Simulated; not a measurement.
Theory: DFT r2SCAN, scalar-relativistic, plane waves, PAW. Settings: cutoff 500 eV, Γ-centred meshes no coarser than 0.19 Å⁻¹ for metals and 0.3 Å⁻¹ for insulators (2π included), Gaussian smearing.

These are static lattice energies at zero pressure. Only the structures computed here compete, so a lower one can exist. The k mesh leaves about 4 meV/atom of noise in metals. No run is spin-polarised.

19 distinct structures were compared, and 4 of them are shown here.

Question: Which of these relaxed structures of B is the lowest in energy?
A.

Space group R-3m:H (No. 166). a = 4.899 Å, b = 4.899 Å, c = 12.514 Å, α = 90.00°, β = 90.00°, γ = 120.00°
```json
{"atom": "B", "site": "18h", "symmetry": ".m", "x": "0.1185", "y": "0.8815", "z": "0.8914"}
{"atom": "B", "site": "18h", "symmetry": ".m", "x": "0.5296", "y": "0.4704", "z": "0.6909"}
```

B.

Space group P6_3/mmc (No. 194). a = 2.992 Å, b = 2.992 Å, c = 4.075 Å, α = 90.00°, β = 90.00°, γ = 120.00°
```tsv
atom	site	symmetry	x	y	z
B	2b	-6m2	0.0000	0.0000	0.2500
B	2d	-6m2	0.3333	0.6667	0.7500
```

C.

Space group R-3m:H (No. 166). a = 5.800 Å, b = 5.800 Å, c = 12.003 Å, α = 90.00°, β = 90.00°, γ = 120.00°
```csv
atom,site,symmetry,x,y,z
B,3b,-3m,0.3333,0.6667,0.1667
B,18h,.m,0.5019,0.4981,0.3050
B,18h,.m,0.2247,0.7753,0.7807
B,6c,3m,0.3333,0.6667,0.3010
```

D.

Space group Fd-3m:1 (No. 227). a = 4.053 Å, b = 4.053 Å, c = 4.053 Å, α = 90.00°, β = 90.00°, γ = 90.00°
```
atom  site  symmetry       x       y       z
   B    8a      -43m  0.5000  0.0000  0.5000
```

Answer: A. The R-3m (No. 166) one; the nearest of the others lies 217 meV/atom higher.

Run times: 24 of the runs behind this (r2SCAN cell relaxation) took 7.1 s to 15 min of wall time each (median 53 s), on 1 to 2 threads (processor not recorded). The program was a development build.
